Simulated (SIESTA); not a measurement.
# Bi2Te2S (Tetradymite): band structure with LDA

Bi2Te2S (Tetradymite):

```xyz
5
Lattice="2.1627 1.2486 10.0236 -2.1627 1.2486 10.0236 0.0000 -2.4973 10.0236" Properties=species:S:1:pos:R:3 pbc="T T T"
Bi    0.0000    0.0000   11.7877
Bi    0.0000    0.0000   18.2830
Te    0.0000    0.0000   23.6958
Te    0.0000    0.0000    6.3750
S     0.0000    0.0000    0.0000
```

```
Program             : SIESTA 5.4.2
Task                : band structure
Functional          : LDA
Potentials or basis : PseudoDojo 0.4 standard (LDA files)
Basis               : DZP (energy shift 0.003 Ry; two zetas on semicore shells)
Grid cutoff         : 500 Ry
Energy shift        : 0.003 Ry
k mesh              : 7 × 7 × 7
Occupations         : fermi-dirac, width 0.05 eV
Spin                : no spin polarisation
```

- Pressure: -4.3 GPa
- Largest force: 0.611 eV/Å
- Band gap on the k mesh: 0.16 eV, direct
- Band gap along the path: 0.16 eV, direct

Forces on the atoms (eV/Å):
```
Bi   0.000  0.000  0.256
Bi   0.000  0.000 -0.256
Te   0.000  0.000 -0.611
Te   0.000  0.000  0.611
S    0.000  0.000  0.000
```

Stress tensor (GPa, compression positive):
```
-3.99  0.00  0.00
 0.00 -3.99  0.00
 0.00  0.00 -4.81
```

Levels at the corners of the path, in eV from the valence-band top:
```csv
point,band 31,band 32,band 33,band 34,band 35,band 36,band 37,band 38
Γ,-1.19,-0.66,-0.66,0.00,0.16,0.89,0.89,2.21
L,-2.37,-2.33,-0.93,-0.55,0.66,1.30,2.82,2.91
B1,-2.28,-1.96,-1.01,-0.81,1.15,1.71,2.69,2.75
B,-2.28,-1.96,-1.01,-0.81,1.15,1.71,2.69,2.75
Z,-1.01,-0.95,-0.95,-0.82,1.11,1.28,1.28,1.83
Γ,-1.19,-0.66,-0.66,0.00,0.16,0.89,0.89,2.21
X,-2.72,-1.61,-1.34,-0.73,1.14,2.09,2.14,3.30
Q,-2.72,-1.61,-1.34,-0.73,1.14,2.09,2.14,3.30
F,-1.88,-1.87,-1.58,-0.97,1.04,1.87,2.15,2.54
P1,-2.08,-1.34,-1.34,-1.20,1.26,1.55,1.83,2.71
Z,-1.01,-0.95,-0.95,-0.82,1.11,1.28,1.28,1.83
L,-2.37,-2.33,-0.93,-0.55,0.66,1.30,2.82,2.91
P,-2.08,-1.34,-1.34,-1.20,1.26,1.55,1.83,2.71
```

Run time: 5 min on 1 thread of Arm Neoverse V2, on a shared host, peak memory 1.8 GiB.

Caveat: spin-orbit coupling is left out, which as a rule narrows the gap of such compounds by several tenths of an eV; the basis of atomic orbitals isn't converged, which shifts pressures, moduli and gaps.
